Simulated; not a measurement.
Space group P3m1 (No. 156). a = 3.143 Å, b = 3.143 Å, c = 5.093 Å, α = 90.00°, β = 90.00°, γ = 120.00°
| atom | site | symmetry | x | y | z |
| --- | --- | --- | --- | --- | --- |
| Al | 1a | 3m. | 0.0000 | 0.0000 | 0.9993 |
| Ga | 1c | 3m. | 0.6667 | 0.3333 | 0.4973 |
| N | 1c | 3m. | 0.6667 | 0.3333 | 0.1122 |
| N | 1a | 3m. | 0.0000 | 0.0000 | 0.6276 |

Equation of state of this AlGaN$_{2}$ structure (not necessarily the ground state), with shape and atoms relaxed at each volume where symmetry leaves them free. The calculation used DFT r2SCAN, scalar-relativistic, plane waves, PAW.

Plane waves to 500 eV, a k mesh through Γ of 12×12×6 on the computed 4-atom cell and Gaussian smearing (0.02 eV); no spin polarisation.

```tsv
V (Å³/atom)	E − E(largest V) (meV/atom)	P (GPa)	gap on mesh (eV)
9.588	64.90	33.81	4.38
9.915	6.90	23.32	4.12
10.242	-31.28	14.34	3.87
10.568	-52.46	6.63	3.63
10.895	-59.05	0.00	3.39
11.222	-53.11	-5.69	3.17
11.549	-36.40	-10.57	2.95
11.985	0.00	-16.01	2.68
```

Task: Fit a third-order Birch–Murnaghan equation to E(V).

Result: V0 = 10.90 Å³/atom, B0 = 204 GPa, B0' = 4.1.

Time and hardware: 8 of the runs behind this (inputs of 4 atoms) took 19 to 38 s of wall time each (median 24 s), on one thread of Intel Xeon 6975P-C (Granite Rapids) or Intel Xeon Platinum 8488C (Sapphire Rapids). The hosts were shared with other jobs. The program was a development build.
